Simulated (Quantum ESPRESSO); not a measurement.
The system is MgPd.

```
CELL_PARAMETERS angstrom
3.16000 0.00000 0.00000
0.00000 3.16000 0.00000
0.00000 0.00000 3.16000
ATOMIC_POSITIONS crystal
Pd 0.50000 0.50000 0.50000
Mg 0.00000 0.00000 0.00000
```

```yaml
Program: Quantum ESPRESSO 7.5
Task: single point
Functional: PBE
Potentials_or_basis: SSSP 1.3 efficiency PBE
Cutoff: 816 eV
Density_cutoff: 5987 eV
k_mesh: 8 × 8 × 8
Occupations: fermi-dirac, width 0.05 eV
Spin: no spin polarisation
```

On this cell: pressure 2.5 GPa; largest force zero by symmetry; band gap on the k mesh none (metal or under the smearing width).

The same run follows on a disturbed copy (atoms moved at random, drawn with an rms of 0.05 Å):

```xyz
2
Lattice="3.1600 0.0000 0.0000 0.0000 3.1600 0.0000 0.0000 0.0000 3.1600" Properties=species:S:1:pos:R:3 pbc="T T T"
Pd    1.5690    1.6009    1.5772
Mg   -0.0409    0.0112    0.0049
```

What changes?

The energy (extrapolated to zero smearing) moves by +1.1 meV/atom; pressure 2.5 GPa; largest force 0.141 eV/Å; band gap on the k mesh none (metal or under the smearing width).

Forces in eV/Å, atoms in the order of the input:
```
Pd  -0.130 -0.042  0.034
Mg   0.130  0.042 -0.034
```

Of two timed runs behind this (PBE single point; inputs of 2 atoms), the shorter needed 11 s of wall time and the longer 69 s, on one thread of Arm Neoverse V2. Launch command: `OMP_NUM_THREADS=1 pw.x -in pw.in > pw.out`. The hosts were shared, so the times are rough.
